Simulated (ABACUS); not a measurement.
# HfTe2 (P-3m1) in ABACUS: reference runs

Aim: a first look at HfTe2 with PBEsol, on the cell as given.

All numbers are computed with ABACUS 3.10.1; they aren't measurements. Logs are shortened: lines on timing, memory, paths and dates and some standing lists are left out, and cuts for length are marked.

## 1. Starting point

Symmetry: P-3m1, No. 164, trigonal system. Conventional cell: a = 3.992 Å, b = 3.992 Å, c = 7.032 Å, α = 90.00°, β = 90.00°, γ = 120.00°. Hf (site symmetry -3m) has 6 Te at 2.89 Å as nearest neighbours. Te (site symmetry 3m) has 3 Hf at 2.89 Å as nearest neighbours.

The cell is a database's computed one.

## 2. Single point, PBEsol

INPUT reads:

```
INPUT_PARAMETERS
suffix              HfTe2
calculation         scf
basis_type          pw
pseudo_dir          ./
symmetry            1
dft_functional      pbesol
ecutwfc             83
pseudo_rcut         7
nspin               1
nbands              27
ks_solver           dav
smearing_method     fd
smearing_sigma      0.00367493
scf_thr             1e-08
scf_nmax            100
mixing_type         broyden
mixing_beta         0.7
cal_force           1
cal_stress          1
kpar                4
```

STRU reads:

```
ATOMIC_SPECIES
Hf 178.4900 Hf.upf
Te 127.6000 Te.upf

LATTICE_CONSTANT
1.8897261246

LATTICE_VECTORS
3.9924001523 0.0000000000 0.0000000000
-1.9962000762 3.4575199540 0.0000000000
0.0000000000 0.0000000000 7.0323627100

ATOMIC_POSITIONS
Direct

Hf
0.0
1
0.0000000000 0.0000000000 0.0000000000 1 1 1

Te
0.0
2
0.6666666667 0.3333333333 0.7526993500 1 1 1
0.3333333333 0.6666666667 0.2473006500 1 1 1
```

KPT reads:

```
K_POINTS
0
Gamma
8 8 4 0 0 0
```

Potentials or basis: PseudoDojo NC SR 0.4.1 PBEsol standard, plane waves.

On the command line:

```bash
$ OMP_NUM_THREADS=1 mpirun -np 4 abacus > log
```

running log:

```text
ABACUS v3.10.1

               Atomic-orbital Based Ab-initio Computation at UStc

 ------------------------------------------------------------------------------------

 READING GENERAL INFORMATION
                           global_out_dir = OUT.HfTe2/
                           global_in_card = INPUT
                               pseudo_dir = ./
                              orbital_dir =
                                    DSIZE = 4
                                    GSIZE = 1

 READING UNITCELL INFORMATION
                                    ntype = 2
                  lattice constant (Bohr) = 1.88973
              lattice constant (Angstrom) = 1

 READING ATOM TYPE 1
                               atom label = Hf
                      L=0, number of zeta = 1
                      L=1, number of zeta = 1
                      L=2, number of zeta = 1
             number of atom for this type = 1

 READING ATOM TYPE 2
                               atom label = Te
                      L=0, number of zeta = 1
                      L=1, number of zeta = 1
                      L=2, number of zeta = 1
             number of atom for this type = 2

                        TOTAL ATOM NUMBER = 3
DIRECT COORDINATES
    atom                   x                   y                   z     mag                  vx                  vy                  vz
taud_Hf1            0.0000000000        0.0000000000        0.0000000000  0.0000        0.0000000000        0.0000000000        0.0000000000
taud_Te1            0.6666666667        0.3333333333        0.7526993500  0.0000        0.0000000000        0.0000000000        0.0000000000
taud_Te2            0.3333333333        0.6666666667        0.2473006500  0.0000        0.0000000000        0.0000000000        0.0000000000

                          Volume (Bohr^3) = 655.083
                             Volume (A^3) = 97.0732

 Lattice vectors: (Cartesian coordinate: in unit of a_0)
              +3.9924                  +0                  +0
              -1.9962            +3.45752                  +0
                   +0                  +0            +7.03236
 Reciprocal vectors: (Cartesian coordinate: in unit of 2 pi/a_0)
            +0.250476           +0.144612                  -0
                   -0           +0.289225                  -0
                   +0                  -0             +0.1422
 The esolver type has been set to : ksdft_pw

                PAO radial cut off (Bohr) = 7

 Read in pseudopotential file is Hf.upf
                     pseudopotential type = NC
          exchange-correlation functional = PBESOL
                 nonlocal core correction = 1
                        valence electrons = 12
                                     lmax = 3
                           number of zeta = 4
                     number of projectors = 8
                           L of projector = 0
                           L of projector = 0
                           L of projector = 1
                           L of projector = 1
                           L of projector = 2
                           L of projector = 2
                           L of projector = 3
                           L of projector = 3
                PAO radial cut off (Bohr) = 7

 Read in pseudopotential file is Te.upf
                     pseudopotential type = NC
          exchange-correlation functional = PBESOL
                 nonlocal core correction = 1
                        valence electrons = 16
                                     lmax = 2
                           number of zeta = 3
                     number of projectors = 6
                           L of projector = 0
                           L of projector = 0
                           L of projector = 1
                           L of projector = 1
                           L of projector = 2
                           L of projector = 2
     initial pseudo atomic orbital number = 28

 SETUP THE ELECTRONS NUMBER
            electron number of element Hf = 12
      total electron number of element Hf = 12
            electron number of element Te = 16
      total electron number of element Te = 32
            AUTOSET number of electrons:  = 44
                           occupied bands = 22
                                   NBANDS = 27
                                   NLOCAL = 27

%%%%%%%%%%%%%%%%%%%%%%%%%%%%%%%%%%%%%%%%%%%%%%%%%%%%%%%%%%%%%%%%%%%%%%%%%%%%%%%%%%%%%%%%%%%%%%%%%%%%%%%%%%
 Warning: the number of valence electrons in pseudopotential > 4 for Hf: [Xe] 4f14 5d2 6s2
 Warning: the number of valence electrons in pseudopotential > 6 for Te: [Kr] 4d10 5s2 5p4
 Pseudopotentials with additional electrons can yield (more) accurate outcomes, but may be less efficient.
 If you're confident that your chosen pseudopotential is appropriate, you can safely ignore this warning.
%%%%%%%%%%%%%%%%%%%%%%%%%%%%%%%%%%%%%%%%%%%%%%%%%%%%%%%%%%%%%%%%%%%%%%%%%%%%%%%%%%%%%%%%%%%%%%%%%%%%%%%%%%

 SETUP THE PLANE WAVE BASIS
 energy cutoff for charge/potential (unit:Ry) = 332
            fft grid for charge/potential = [ 45, 45, 80 ]
                        fft grid division = [ 1, 1, 1 ]
        big fft grid for charge/potential = [ 45, 45, 80 ]
                                     nbxx = 162000
                                     nrxx = 162000

 SETUP PLANE WAVES FOR CHARGE/POTENTIAL
                    number of plane waves = 66845
                         number of sticks = 1285

 PARALLEL PW FOR CHARGE/POTENTIAL
     PROC   COLUMNS(POT)             PW
        1           1285          66845
 --------------- sum -------------------
        1           1285          66845
                            number of |g| = 3014
                                  max |g| = 30.0244
                                  min |g| = 0

----------- Double Check Mixing Parameters Begin ------------
mixing_type: broyden
mixing_beta: 0.7
mixing_gg0: 1
mixing_gg0_min: 0.1
[... 25 lines left out ...]
Original cell was already a primitive cell.
                        ROTATION MATRICES = 24
              PURE POINT GROUP OPERATIONS = 12
                   SPACE GROUP OPERATIONS = 12
                                       C2 = 3
                                       C3 = 2
                                       C4 = 0
                                       C6 = 0
                                       S1 = 3
                                       S3 = 0
                                       S4 = 0
                                       S6 = 2
                              POINT GROUP = D_3d
                                       C2 = 3
                                       C3 = 2
                                       C4 = 0
                                       C6 = 0
                                       S1 = 3
                                       S3 = 0
                                       S4 = 0
                                       S6 = 2
               POINT GROUP IN SPACE GROUP = D_3d

 SETUP K-POINTS
                                    nspin = 1
                   Input type of k points = Monkhorst-Pack(Gamma)
                                   nkstot = 256
                       right hand lattice = 1
(for reciprocal lattice: )
                             BRAVAIS TYPE = 4
                     BRAVAIS LATTICE NAME = 04. Hexagonal cell
                                    ibrav = 4
                       right hand lattice = 1
(for k-lattice: )
                             BRAVAIS TYPE = 4
                     BRAVAIS LATTICE NAME = 04. Hexagonal cell
                                    ibrav = 4
                       right hand lattice = 1
                        ROTATION MATRICES = 24
                               nkstot_ibz = 35
K-POINTS REDUCTION ACCORDING TO SYMMETRY
     IBZ    DIRECT_X    DIRECT_Y    DIRECT_Z  WEIGHT  ibz2bz
       1  0.00000000  0.00000000  0.00000000  0.0039       0
       2 -0.12500000  0.12500000  0.00000000  0.0234       1
       3 -0.25000000  0.25000000  0.00000000  0.0234       2
       4 -0.37500000  0.37500000  0.00000000  0.0234       3
       5  0.50000000  0.50000000  0.00000000  0.0117       4
       6 -0.12500000  0.25000000  0.00000000  0.0234       9
[... 22 lines left out ...]
      29 -0.37500000  0.37500000  0.50000000  0.0234     131
      30  0.50000000  0.50000000  0.50000000  0.0117     132
[... 5 further k points ...]

                               nkstot now = 35
[... K-POINTS DIRECT COORDINATES: 35 rows ...]

           k-point number in this process = 9
       minimum distributed K point number = 8
[... stars of the k points ...]

[... K-POINTS CARTESIAN COORDINATES: 9 rows ...]

[... K-POINTS DIRECT COORDINATES: 9 rows ...]

 SETUP PLANE WAVES FOR WAVE FUNCTIONS
     energy cutoff for wavefunc (unit:Ry) = 83
              fft grid for wave functions = [ 45, 45, 80 ]
                    number of plane waves = 10885
                         number of sticks = 379

 PARALLEL PW FOR WAVE FUNCTIONS
     PROC   COLUMNS(POT)             PW
        1            379          10885
 --------------- sum -------------------
        1            379          10885

 SETUP NONLOCAL PSEUDOPOTENTIALS IN PLANE WAVE BASIS
 Hf non-local projectors:
 projector 1 L=0
 projector 2 L=0
 projector 3 L=1
 projector 4 L=1
 projector 5 L=2
 projector 6 L=2
 projector 7 L=3
 projector 8 L=3
 Te non-local projectors:
 projector 1 L=0
 projector 2 L=0
 projector 3 L=1
 projector 4 L=1
 projector 5 L=2
 projector 6 L=2
      TOTAL NUMBER OF NONLOCAL PROJECTORS = 68

 Init Non-Local PseudoPotential table :
 Init Non-Local-Pseudopotential done.

                                     npwx = 8400

 Make real space PAO into reciprocal space.
       max mesh points in Pseudopotential = 701
     dq(describe PAO in reciprocal space) = 0.01
                                    max q = 1098

 number of pseudo atomic orbitals for Hf is 4
WARNING: norm of atomic wavefunction # 3 of atomic type Hf is 0.99632, renormalized
WARNING: norm of atomic wavefunction # 4 of atomic type Hf is 0.993441, renormalized

 number of pseudo atomic orbitals for Te is 3
WARNING: norm of atomic wavefunction # 2 of atomic type Te is 0.999977, renormalized
WARNING: norm of atomic wavefunction # 3 of atomic type Te is 0.99875, renormalized

 -------------------------------------------
 SELF-CONSISTENT
 -------------------------------------------
                                 init_chg = atomic

 PW ALGORITHM --------------- ION=   1  ELEC=   1--------------------------------

 Notice: Threshold on eigenvalues was too large.
 hsover_error=0.44 > DRHO=0.102126
 Origin diag ethr = 0.01
 New diag ethr = 0.000232104

 Density error is 0.1029839264
                          Error Threshold = 0.000232104235346
----------------------------------------------------------
     Energy           Rydberg                 eV
----------------------------------------------------------
 E_KohnSham     -531.6243915735      -7233.1209211824
 E_Harris       -532.1314452333      -7240.0197401474
 E_Fermi        0.6704888664         9.1224690288
----------------------------------------------------------
[... 75 lines left out ...]
 Density error is 2.3217165611e-09
                          Error Threshold = 5.14870724178e-11
----------------------------------------------------------
     Energy           Rydberg                 eV
----------------------------------------------------------
 E_KohnSham     -531.6549494471      -7233.5366823819
 E_KS(sigma->0) -531.6547265578      -7233.5336498184
 E_Harris       -531.6546227975      -7233.5322380865
 E_band         -52.9566661105       -720.5124061868
 E_one_elec     -254.5332136363      -3463.1020357048
 E_Hartree      139.8864775038       1903.2531672012
 E_xc           -125.7837638747      -1711.3759045827
 E_Ewald        -291.2240036614      -3962.3058441684
 E_entropy(-TS) -0.0004457785        -0.0060651270
 E_descf        0.0000000000         0.0000000000
 E_exx          0.0000000000         0.0000000000
 E_Fermi        0.6622220684         9.0099934714
----------------------------------------------------------

 charge density convergence is achieved
 final etot is -7233.5366824 eV
 EFERMI = 9.0099934714 eV

 STATE ENERGY(eV) AND OCCUPATIONS    NSPIN == 1
 1/9 kpoint (Cartesian) = 0.0000 0.0000 0.0000 (8235 pws)
       1       -53.9673     0.00781250
       2       -27.3515     0.00781250
       3       -27.3515     0.00781250
       4       -27.3482     0.00781250
       5       -27.3482     0.00781250
       6       -27.3292     0.00781250
[... 164 lines left out ...]
      26        12.4569    5.38555e-32
      27        12.9787    1.58059e-36

[... levels at 3 further k points ...]

------------------------------------------------------------------------------------------
 TOTAL-FORCE (eV/Angstrom)
------------------------------------------------------------------------------------------
                       Hf1         0.0000000000         0.0000000000         0.0000000000
                       Te1         0.0000000000         0.0000000000         0.0042933676
                       Te2         0.0000000000         0.0000000000        -0.0042933676
------------------------------------------------------------------------------------------

----------------------------------------------------------------
 TOTAL-STRESS (KBAR)
----------------------------------------------------------------
       -23.6369400746        -0.0000000003         0.0000000000
        -0.0000000003       -23.6369400741         0.0000000000
        -0.0000000000         0.0000000000       -10.5154366084
----------------------------------------------------------------
 TOTAL-PRESSURE: -19.263106 KBAR

 --------------------------------------------
 !FINAL_ETOT_IS -7233.5366823818794728 eV
 --------------------------------------------
```

Wall time 1.9 min (4 MPI ranks of Intel Xeon at 2.50GHz (Skylake/Cascade Lake), shared host); peak memory 0.8 GiB.

What came out:

| Property | Result |
| --- | --- |
| Free energy | -7233.5367 eV |
| Pressure | -1.9 GPa |
| Largest force | 0.004 eV/Å |
| Band gap on the k mesh | none (metal or under the smearing width) |

Forces on the atoms (eV/Å):
```
Hf   0.000  0.000  0.000
Te   0.000  0.000  0.004
Te   0.000  0.000 -0.004
```

Stress tensor (GPa, compression positive):
```
-2.36  0.00  0.00
 0.00 -2.36  0.00
 0.00  0.00 -1.05
```

Caveat: this functional lacks dispersion, which binds the layers, so the pressure and a relaxed spacing across them are unreliable. Spin-orbit coupling is left out, which matters for the levels of Hf, Te.
